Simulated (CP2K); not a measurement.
Write the native input for CP2K 2026.2 that does the following.

```
Task                                : single point
Functional                          : PBEsol
Potentials or basis                 : POTENTIAL_UZH Rh GTH-PBE-q17; GTH_POTENTIALS Mn GTH-PBE-q15; TZVP-MOLOPT-PBE-GTH, TZVP-MOLOPT-SR-GTH basis
Density cutoff                      : 6803 eV
k mesh                              : 9 × 9 × 9
Occupations                         : fermi-dirac, width 0.05 eV
Spin                                : collinear spin, ferromagnetic start
Starting moments                    : [0.6, 4.0] μB
SCF solver                          : diagonalisation with k points
Quickstep method                    : GPW
EPS_DEFAULT                         : 1.0E-10
EPS_SCF                             : 1.0E-6
MAX_SCF                             : 150
SCF_GUESS                           : ATOMIC
k points reduced by the point group : yes
Mesh centred on Gamma               : yes
CHOLESKY                            : OFF
EPS_EIGVAL                          : 1.0E-7
MIXING METHOD                       : PULAY_MIXING
MIXING ALPHA                        : 0.4
NBUFFER                             : 6
NGRIDS                              : 5
Basis sets                          : Rh TZVP-MOLOPT-PBE-GTH-q17, Mn TZVP-MOLOPT-SR-GTH-q15
Potentials                          : Rh GTH-PBE-q17 of POTENTIAL_UZH, Mn GTH-PBE-q15 of GTH_POTENTIALS
MULTIPLICITY of the start           : 7
ADDED_MOS                           : [16, 22]
REL_CUTOFF (Ry)                     : 60 Ry
MIXING BETA (1/bohr)                : 1.5 1/bohr
CUTOFF of the grids                 : 500 Ry
```

MnRh:

```
Rh Mn
1.0
     3.04400    0.00000    0.00000
     0.00000    3.04400    0.00000
     0.00000    0.00000    3.04400
Rh Mn
1 1
Direct
  0.50000 0.50000 0.50000
  0.00000 0.00000 0.00000
```

The input as run:

mnrh_scf.inp

```
&GLOBAL
  PROJECT mnrh_scf
  RUN_TYPE ENERGY_FORCE
  PRINT_LEVEL LOW
&END GLOBAL
&FORCE_EVAL
  METHOD QS
  STRESS_TENSOR ANALYTICAL
  &DFT
    BASIS_SET_FILE_NAME BASIS_MOLOPT_UZH
    BASIS_SET_FILE_NAME BASIS_MOLOPT_UCL
    POTENTIAL_FILE_NAME POTENTIAL_UZH
    UKS T
    MULTIPLICITY 7
    &MGRID
      CUTOFF 500
      REL_CUTOFF 60
      NGRIDS 5
    &END MGRID
    &QS
      METHOD GPW
      EPS_DEFAULT 1.0E-10
    &END QS
    &KPOINTS
      SCHEME MONKHORST-PACK 9 9 9
      GAMMA_CENTERED T
      SYMMETRY T
      SYMMETRY_BACKEND SPGLIB
    &END KPOINTS
    &SCF
      SCF_GUESS ATOMIC
      EPS_SCF 1.0E-6
      MAX_SCF 150
      ADDED_MOS 16 22
      CHOLESKY OFF
      EPS_EIGVAL 1.0E-7
      &DIAGONALIZATION ON
        ALGORITHM STANDARD
      &END DIAGONALIZATION
      &MIXING ON
        METHOD PULAY_MIXING
        ALPHA 0.4
        BETA 1.5
        NBUFFER 6
      &END MIXING
      &SMEAR ON
        METHOD FERMI_DIRAC
        ELECTRONIC_TEMPERATURE [K] 580.226
      &END SMEAR
    &END SCF
    &XC
      &XC_FUNCTIONAL
        &PBE
          PARAMETRIZATION PBESOL
        &END PBE
      &END XC_FUNCTIONAL
    &END XC
    &PRINT
      &KPOINTS ON
      &END KPOINTS
      &MULLIKEN ON
      &END MULLIKEN
      &MO ON
        ENERGIES T
        OCCUPATION_NUMBERS T
        &EACH
          QS_SCF 0
        &END EACH
        ADD_LAST NUMERIC
      &END MO
      &LOWDIN ON
      &END LOWDIN
      &HIRSHFELD ON
        SHAPE_FUNCTION DENSITY
      &END HIRSHFELD
      &E_DENSITY_CUBE ON
        STRIDE 2
      &END E_DENSITY_CUBE
      &V_HARTREE_CUBE ON
        STRIDE 2
      &END V_HARTREE_CUBE
      &ELF_CUBE ON
        STRIDE 2
      &END ELF_CUBE
    &END PRINT
  &END DFT
  &SUBSYS
    &CELL
      A 3.0440000000 0.0000000000 0.0000000000
      B 0.0000000000 3.0440000000 0.0000000000
      C 0.0000000000 0.0000000000 3.0440000000
      PERIODIC XYZ
    &END CELL
    &COORD
      SCALED
      Rh  0.5000000000 0.5000000000 0.5000000000
      Mn  0.0000000000 0.0000000000 0.0000000000
    &END COORD
    &KIND Rh
      BASIS_SET TZVP-MOLOPT-PBE-GTH-q17
      POTENTIAL GTH-PBE-q17
      MAGNETIZATION 0.6
    &END KIND
    &KIND Mn
      BASIS_SET TZVP-MOLOPT-SR-GTH-q15
      POTENTIAL GTH-PBE-q15
      POTENTIAL_FILE_NAME GTH_POTENTIALS
      MAGNETIZATION 4.0
    &END KIND
    &PRINT
      &ATOMIC_COORDINATES ON
      &END ATOMIC_COORDINATES
      &CELL ON
      &END CELL
    &END PRINT
  &END SUBSYS
  &PRINT
    &FORCES ON
    &END FORCES
    &STRESS_TENSOR ON
    &END STRESS_TENSOR
  &END PRINT
&END FORCE_EVAL
```

Potentials or basis: POTENTIAL_UZH Rh GTH-PBE-q17; GTH_POTENTIALS Mn GTH-PBE-q15; TZVP-MOLOPT-PBE-GTH, TZVP-MOLOPT-SR-GTH basis.

Command:

```console
$ OMP_NUM_THREADS=1 cp2k.psmp -i mnrh_scf.inp -o mnrh_scf.out
```

It gave:

* Pressure: -8.7 GPa
* Net moment: 4.09 μB per cell
* Absolute moment: 4.14 μB per cell
* Site moments: Rh +0.23; Mn +3.86 μB
* Mulliken charges: Rh -0.23; Mn +0.23 e
* Hirshfeld charges: Rh +0.07; Mn -0.07 e

Caveat: Mulliken charges move with the basis; the potentials were made for another functional, which shifts forces and pressure; the basis of atomic orbitals isn't converged, which shifts pressures, moduli and gaps.

Wall time 4.3 min on 1 thread of Arm Neoverse V1 (shared host), peak memory 0.47 GiB.
